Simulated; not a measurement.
# Cs3AuO: the cost of one run

Program: an electronic-structure code. Level of theory: reference: DFT PBE, plane waves, PAW, scalar-relativistic, no spin polarisation. These are calculated values, not measurements.

### Step 1. The structure to begin with

The structure is hexagonal, space group P6_3/mmc (No. 194). The conventional cell has a = 7.954 Å, b = 7.954 Å, c = 7.172 Å, α = 90.00°, β = 90.00°, γ = 120.00°. Au (site symmetry -6m2) is surrounded by 12 Cs at 3.98 to 4.31 Å. O (site symmetry -3m) is surrounded by 6 Cs at 2.84 Å. Cs (site symmetry mm2) is surrounded by 2 O at 2.84 Å.

Coordinates:

```cif
data_structure
_symmetry_space_group_name_H-M 'P 1'
_symmetry_Int_Tables_number 1
_cell_length_a 7.9540
_cell_length_b 7.9540
_cell_length_c 7.1718
_cell_angle_alpha 90.000
_cell_angle_beta 90.000
_cell_angle_gamma 120.000
_cell_volume 392.95
loop_
_atom_site_label
_atom_site_type_symbol
_atom_site_fract_x
_atom_site_fract_y
_atom_site_fract_z
_atom_site_occupancy
Au1 Au 0.66670 0.33330 0.25000 1
Au2 Au 0.33340 0.66670 0.75000 1
O1 O 0.00000 0.00000 0.00000 1
O2 O 0.00000 0.00000 0.50000 1
Cs1 Cs 0.15980 0.31960 0.25000 1
Cs2 Cs 0.84020 0.15980 0.75000 1
Cs3 Cs 0.68040 0.84020 0.25000 1
Cs4 Cs 0.84020 0.68040 0.75000 1
Cs5 Cs 0.15980 0.84020 0.25000 1
Cs6 Cs 0.31960 0.15980 0.75000 1
```

### Step 2. Reference

input.yaml reads:

```yaml
crystal:
  lattice:
    - [7.954047, 0.0, 0.0]
    - [-3.977023, 6.888408, 0.0]
    - [0.0, 0.0, 7.171848]
  atoms:
    - { symbol: Au, position: [0.6667, 0.3333, 0.25] }
    - { symbol: Au, position: [0.3334, 0.6667, 0.75] }
    - { symbol: O, position: [0.0, 0.0, 0.0] }
    - { symbol: O, position: [0.0, 0.0, 0.5] }
    - { symbol: Cs, position: [0.1598, 0.3196, 0.25] }
    - { symbol: Cs, position: [0.8402, 0.1598, 0.75] }
    - { symbol: Cs, position: [0.6804, 0.8402, 0.25] }
    - { symbol: Cs, position: [0.8402, 0.6804, 0.75] }
    - { symbol: Cs, position: [0.1598, 0.8402, 0.25] }
    - { symbol: Cs, position: [0.3196, 0.1598, 0.75] }
  symmetry: { tolerance: 0.0003 }
kpoints:
  mp_grid: { grid: [3, 3, 3], shift: [0, 0, 0] }
magnetization:
  spin_polarized: false
scf:
  occupations: { method: fermi_dirac, width: 0.1014 }
hamiltonian:
  pseudopotentials: { kind: paw }
  xc: pbe
total_charge: 1
basis:
  ecutwfc: 420
output:
  forces: true
  stress: true
  eigenvalues: true
```

Command:

```bash
$ dft run input.yaml --threads 1 --pin off --max-ram 2560MiB --backend cpu --events-out ev --progress --plain --runs-dir out
```

What time and memory should one allow on 1 thread of Intel Xeon Platinum 8375C at 2.90GHz (Ice Lake), shared host?

About 13 s, with a peak of 0.72 GiB.
